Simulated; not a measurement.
## Elastic constants of CsH (Fm-3m), step by step

```xyz
2
Lattice="0.0000 3.1880 3.1880 3.1880 0.0000 3.1880 3.1880 3.1880 0.0000" Properties=species:S:1:pos:R:3 pbc="T T T"
Cs    0.0000    0.0000    0.0000
H     3.1880    3.1880    3.1880
```

Computed, not measured; unless marked otherwise by r²SCAN, all-electron LAPW, scalar-relativistic. k mesh 8×8×8, strains of ±0.005, fixed occupations, basis error target 0.5 meV/atom. The cell was relaxed by PAW under this functional.

The cell is cubic and carries a residual pressure of 0.02 GPa at this level. Each strain component that symmetry leaves independent is applied at ±0.005, the ions relax wherever a strain frees them, and the stress (tension positive, GPa) is read. Shears are engineering strains, γ = 2ε.

```csv
strain,size,σxx,σyy,σzz,σyz,σxz,σxy
xx,-0.005,-0.1422,-0.0262,-0.0262,0.0000,0.0000,0.0000
xx,+0.005,0.1049,-0.0040,-0.0040,0.0000,0.0000,0.0000
yz,-0.005,-0.0149,-0.0151,-0.0151,-0.0232,0.0000,0.0000
yz,+0.005,-0.0149,-0.0151,-0.0151,0.0232,0.0000,0.0000
```

A central difference gives one constant, for example C11 ≈ (0.1049 − (-0.1422))/(0.01) = 24.7 GPa; the program then imposes the crystal's symmetry on the whole matrix.

Q: What are the independent elastic constants?

A: C11 = 24.7, C12 = 2.2, C44 = 4.6 GPa.

Q: Do they meet the Born conditions?

A: C11 − C12 = 22.5, C11 + 2C12 = 29.2 and C44 = 4.6 GPa must all be positive, so the crystal is elastically stable; that says nothing yet of its phonons.

Q: What moduli does a random aggregate of grains have?

A: B = (C11 + 2C12)/3 = 9.7 GPa. G_V = (C11 − C12 + 3C44)/5 = 7.3 and G_R = 5(C11 − C12)C44/(4C44 + 3(C11 − C12)) = 6.1, so G_H = 6.7 GPa. Then E = 9BG/(3B + G) = 16.3 GPa, ν = (3B − 2G)/(6B + 2G) = 0.221 and B/G = 1.46, on the brittle side of Pugh's 1.75 (a rule of thumb, made for metals; it doesn't predict ductility here).

Q: With the density of 3.432 g/cm³, how fast does sound travel, and what Debye temperature follows?

A: 

| direction | slow (m/s) | middle (m/s) | fast (m/s) |
| --- | --- | --- | --- |
| [100] | 1162 | 1162 | 2684 |
| [110] | 1162 | 1810 | 2297 |
| [111] | 1623 | 1623 | 2153 |

The mean of v⁻³ over directions and branches gives v_m = 1511 m/s and θ_D = (ħ/k_B) v_m (6π²n)^(1/3) = 141 K, n being atoms per volume. Young's modulus spans 12 to 24 GPa over directions, and the universal anisotropy index is 1.01.

Q: How far do the constants move if PAW replaces LAPW in the same cell?

A: 

```
constant  LAPW (GPa)  PAW (GPa)  difference
     C11        24.7       24.7         0.0
     C12         2.2        2.2         0.0
     C44         4.6        4.6         0.0
```

Q: How far do the constants move if all-electron PAW (datasets made for the crystal) replaces LAPW in the same cell?

A: 

| constant | LAPW (GPa) | all-electron PAW (datasets made for the crystal) (GPa) | difference |
| --- | --- | --- | --- |
| C11 | 24.7 | 24.7 | 0.0 |
| C12 | 2.2 | 2.2 | 0.0 |
| C44 | 4.6 | 4.6 | 0.0 |

Q: How do the constants change if the ions are clamped to the homogeneous strain?

A: None moves by more than 0.3 GPa: by symmetry a homogeneous strain puts no force on these sites.

Q: What happens at 2 GPa (cell relaxed there)?

A: The volume falls to 0.8589 of its value, and C11 = 44.0, C12 = 3.0, C44 = 3.7 GPa (slopes of the stress), in this structure whether or not another phase takes over.

Known limits: the frozen-core PAW files of the compared runs were fitted under PBE, their cores solved anew for this functional.

Run times: 5 timed runs behind this (r2SCAN elastic-constant; inputs of 2 atoms) needed 24 s to 2.4 min of wall time each (median 32 s), on one thread of Intel Xeon Platinum 8488C (Sapphire Rapids). Launch command: `dft run input.yaml --threads 1 --pin off --max-ram 2560MiB --backend cpu --events-out ev --progress --plain --runs-dir out`. The hosts were shared, so the times are rough. The program was a development build.
